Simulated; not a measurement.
## Formation energy of EuNiGe₃

Method: PBE, scalar-relativistic; collinear spin; PAW, 420 eV, Γ-centred 10×10×10 mesh, 0.05 eV Gaussian smearing; PAW files: the program's generated set soft_2.

The chain of runs began from a structure of the Materials Project database, expanded in volume; all values here are this work's own. Such entries can be computed or ordered models and not known phases.

Symmetry: I4mm, No. 107, tetragonal system. Conventional cell: a = 4.363 Å, b = 4.363 Å, c = 9.883 Å, α = 90.00°, β = 90.00°, γ = 90.00°. Eu (site symmetry 4mm) is surrounded by 12 Ge at 3.18 to 3.33 Å and 5 Ni at 3.39 to 3.45 Å. Ge (site symmetry 2mm) has 2 Ni at 2.39 Å and 2 Ge at 2.73 Å as nearest neighbours. Around Ge (site symmetry 4mm) lie 1 Ni at 2.34 Å. Ni (site symmetry 4mm) has 5 Ge at 2.34 to 2.39 Å as nearest neighbours. (Shells end 15 % past the nearest neighbour.)

The elements were computed in their standard states with the same datasets, cutoff and functional. The compound's run is ferromagnetic, with site spin moments Eu 6.69 μB. Absolute energies hang on the potentials; compare differences alone.

Energy of the relaxed cell (5 atoms, smearing extrapolated to zero): -27493.853 eV. Elements, in eV/atom: Eu -8766.469, Ge -4294.984, Ni -5839.721.

Q: What is the formation energy?

A: [-27493.853 − (1 × -8766.469 + 3 × -4294.984 + 1 × -5839.721)] / 5 = -0.54 eV/atom, or -52 kJ per mole of atoms.

The value is for 0 K, without zero-point energy. A negative value shows stability against the elements alone, not against other compounds or structures.

Without a U the 4f levels of Eu lie too near the Fermi level, so their share of the states there, and what hangs on it, is overstated. For elements this heavy, spin–orbit coupling would shift levels and gaps; it isn't included here. The run wasn't fully tested for a lower electronic state. Site moments are of spin, integrated over atomic spheres.

Timing: the run behind this (5 atoms in its input, 2 SCF iterations) took 3 min on 4 threads of Arm Neoverse V2, with a peak memory of 2 GiB. The command was `dft run input.yaml --threads 4 --pin off --max-ram 7168MiB --backend cpu --events-out ev --progress --plain --runs-dir out`. The host was shared, so the time is rough. The program was a development build.
